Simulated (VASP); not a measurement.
The system is NaTiO2.

```
Ti Na O
1.0
     1.50659    0.86983    5.39905
    -1.50659    0.86983    5.39905
     0.00000   -1.73966    5.39905
Ti Na O
1 1 2
Cartesian
  0.0000 0.0000 8.0986
  0.0000 0.0000 0.0000
  0.0000 0.0000 3.8257
  0.0000 0.0000 12.3714
```

The cell comes from a database or a generator and needn't be the stable form of this composition.

Base run:

| Quantity | Value |
| --- | --- |
| Program | VASP 6.6.1 |
| Functional | PBE |
| Potentials or basis | VASP PAW PBE potentials, release 64 (Ti_sv, Na_pv, O_s) |
| Cutoff | 900 eV |
| k mesh | 7 × 7 × 7 |
| Occupations | fermi-dirac, width 0.05 eV |
| Spin | no spin polarisation |

Its results: pressure 2.6 GPa; largest force 0.224 eV/Å.

Q: The run is repeated on the same cell with these changes: potentials or basis from VASP PAW PBE potentials, release 64 (Ti_sv, Na_pv, O_s) to VASP PAW PBE potentials, release 54 (Ti, Na, O); valence electrons from 31 to 17. What comes out?

A: Pressure 1.6 GPa; largest force 0.450 eV/Å.

Caveats: an odd number of electrons without spin polarisation forces a metal; a magnetic or distorted state may lie lower.

Run times: of two timed runs behind this (PBE band structure; inputs of 4 atoms), the shorter took 5.9 min of wall time and the longer 10 min, on one MPI rank of Intel Xeon Platinum 8375C (Ice Lake). Launch command: `mpirun -np 1 vasp_std > vasp.out`. The hosts were shared with other jobs.
